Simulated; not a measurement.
Runs of the program on Ir. It takes space group Fm-3m (No. 225, cubic). Conventional cell: a = 3.831 Å, b = 3.831 Å, c = 3.831 Å, α = 90.00°, β = 90.00°, γ = 90.00°. Ir (site symmetry m-3m) has 12 Ir at 2.71 Å as nearest neighbours.

```tsv
task	level	cell	cutoff (eV)	gap on the mesh (eV)	pressure (GPa)
band structure	LDA	as given	284	-	-6.6
single point	PBE	strain = 0.0	284	none	11.1
single point	PBE	strain = -0.04	299	none	(b)
band structure	PBEsol	as given	284	-	-0.7
single point	PBE	strain = -0.02	291	none	(a)
band structure	r2SCAN	as given	284	-	3.7
band structure	PBE	as given	284	-	11.1
```

Alike in all rows: potentials or basis all-electron LAPW, scalar-relativistic; no spin polarisation; k mesh 12 × 12 × 12; smearing fermi-dirac 0.05 eV; basis error allowed 0.001 eV/atom.

Q: Fill in the values left out.

A: (a) 19.7; (b) 29.7.

Caveats: spin-orbit coupling is left out, which moves the levels of the heavy elements (some runs).

A k mesh can miss the band edges, and the runs leave out spin-orbit coupling on Ir.

A gap of «none» marks a metal or a gap under the smearing width.

Wall times: PBE band structure, 10 s; LDA band structure, 10 s; PBEsol band structure, 11 s; r2SCAN band structure, 14 s; PBE single point (3 runs), 7.5 to 18 s each. They ran on one thread of Arm Neoverse V1 or Arm Neoverse V2. The times give a sense of scale, and aren't a controlled comparison. The hosts were shared, and the program was a development build.
